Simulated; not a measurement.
I need a series of slab calculations of HfOs, space group Pm-3m. Use the program's Python interface. Settings (first run): r2SCAN, PAW, cutoff 558 eV, 4×5×1 k-points, cold smearing of 0.15 eV.

```xyz
2
Lattice="3.2390 0.0000 0.0000 0.0000 3.2390 0.0000 0.0000 0.0000 3.2390" Properties=species:S:1:pos:R:3 pbc="T T T"
Hf    0.0000    0.0000    0.0000
Os    1.6195    1.6195    1.6195
```

The script, `vacuum_hfos.py`:
```python
"""Surface of HfOs against the width of the vacuum."""

import warnings

import dft as az
from ase import Atoms
from ase.build import surface
import numpy as np
from tabulate import tabulate

OCCUPATIONS = "cold"
SMEARING_WIDTH = 0.15
MESH = (4, 5, 1)


def main() -> None:
    warnings.simplefilter("ignore", az.DeckWarning)

    atoms = Atoms(
        ["Hf", "Os"],
        scaled_positions=[
            (0.0, 0.0, 0.0),
            (0.5, 0.5, 0.5),
        ],
        cell=[
            (3.239, 0.0, 0.0),
            (0.0, 3.239, 0.0),
            (0.0, 0.0, 3.239),
        ],
        pbc=True,
    )
    # the plane is named in the basis of this cell
    rows = []
    for value in [3.0, 4.0, 5.0, 6.5, 8.0]:
        slab = surface(atoms, (1, 0, 1), 3, vacuum=value)
        slab.pbc = True
        setup = (
            az.Crystal.from_ase(slab).calculation()
            .functional(az.Functional.R2SCAN)
            .basis(41 * az.Ry, density_ratio=4)
            .accuracy("medium")
            .occupations(OCCUPATIONS, width=SMEARING_WIDTH)  # fractional filling near the Fermi level
            .mixing("broyden")
            .initial_density(normalization="atom")
            .kpoints(*MESH)
            .electric_field(axis=3, dipole_correction=True)
        )
        rep = setup.run(threads=1).report
        face = rep["work_function"]
        rows.append((value, len(slab), rep["free_energy_ev"], face["dipole_moment_e_ang"], face.get("phi_plus_ev"), face.get("phi_minus_ev")))

    print(tabulate(rows, headers=["vacuum each side (A)", "atoms", "F (eV)", "dipole (e A)", "phi upper (eV)", "phi lower (eV)"], floatfmt=".4f", missingval="-"))


if __name__ == "__main__":
    main()
```

```console
$ python vacuum_hfos.py
RunWarning: efield: at this solve's end the planar-averaged density reaches 5.64e-2 e/Å³ inside the ramp window [0.8555, 0.1445] (bound 1e-5 e/Å³); the window's nearer edge stands 1.47 Å from this solve's nearest atom along the axis. Its work functions, free [...]
  vacuum each side (A)    atoms       F (eV)    dipole (e A)    phi upper (eV)    phi lower (eV)
----------------------  -------  -----------  --------------  ----------------  ----------------
                3.0000        6  -81391.2284         -0.0000            3.8277            4.0988
                4.0000        6  -81391.1255          0.0000            4.6561            4.6563
                5.0000        6  -81391.1160          0.0000            4.6982            4.6983
                6.5000        6  -81391.1151         -0.0000            4.7018            4.7017
                8.0000        6  -81391.1151          0.0001            4.7015            4.7021
```
(Warnings from the package without file and line, shortened, repeats left out.)

Notes:
- These settings explore the input space; cutoff and mesh may be short of convergence.
- The run is spin-unpolarised.
- The density doesn't vanish in the vacuum (a short gap or a low cutoff), which blurs the vacuum level.
- The mesh is modest for a metal, so energies can be off by several to tens of meV an atom and pressures by half a GPa or more; differences at equal mesh fare better.
- Spin-orbit coupling, which matters for elements this heavy, is left out.
- The structure is a deposited one; some such entries were measured under pressure or heat, so a shift against it needn't be the functional's error alone.
- The slabs are thin, unrelaxed cuts of the structure as given, on a modest mesh, so the surface energy isn't converged; Miller indices refer to the cell as typed, and unlike faces give only a mean.
- The script silences the warnings on its input, which a real study should read.
- Hardware and time: 4.2 min on 1 thread of Arm Neoverse V1, on a shared host, peak memory 1.1 GiB.
